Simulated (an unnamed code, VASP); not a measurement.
**One calculation of Li2S, two programs**

```xyz
3
Lattice="0.1337 2.8540 2.8540 2.9877 0.0000 2.9877 2.8540 2.8540 0.1337" Properties=species:S:1:pos:R:3 pbc="T T T"
Li    1.4939    1.4270    1.4939
Li    4.4816    4.2810    4.4816
S     0.0000    0.0000    0.0000
```

Change from the starting cell: strain +0.0937 x Voigt [0, 0, 0, 0, 1, 0], atoms carried along.

Alike in both runs: task single point; functional PBEsol; k mesh 8 × 8 × 8; occupations gaussian, width 0.05 eV; no spin polarisation.

```csv
,VASP,unnamed code
version,VASP 6.6.1,unnamed code
potentials or method,"VASP PAW PBE potentials, release 64 (Li_sv, S)","scalar-relativistic, plane waves, PAW"
plane-wave cutoff (eV),520,420
valence electrons in the cell,12,12
```

```tsv
	VASP	unnamed code	unnamed code less VASP
gap on the k mesh at the Fermi level (eV)	3.04	3.04	+0.002
least direct gap on the mesh (eV)	3.78	3.77	-0.008
rms of the force components (eV/Å)	0.051	0.048	-0.0028
```

Atom by atom the forces differ by 0.003 eV/Å (rms over components). The functional is the same, so the differences come from potentials, cutoffs and numerics.

Caveats: the PAW data sets were made with another functional, which shifts forces and pressure a little (VASP). A k mesh can miss the band edges.
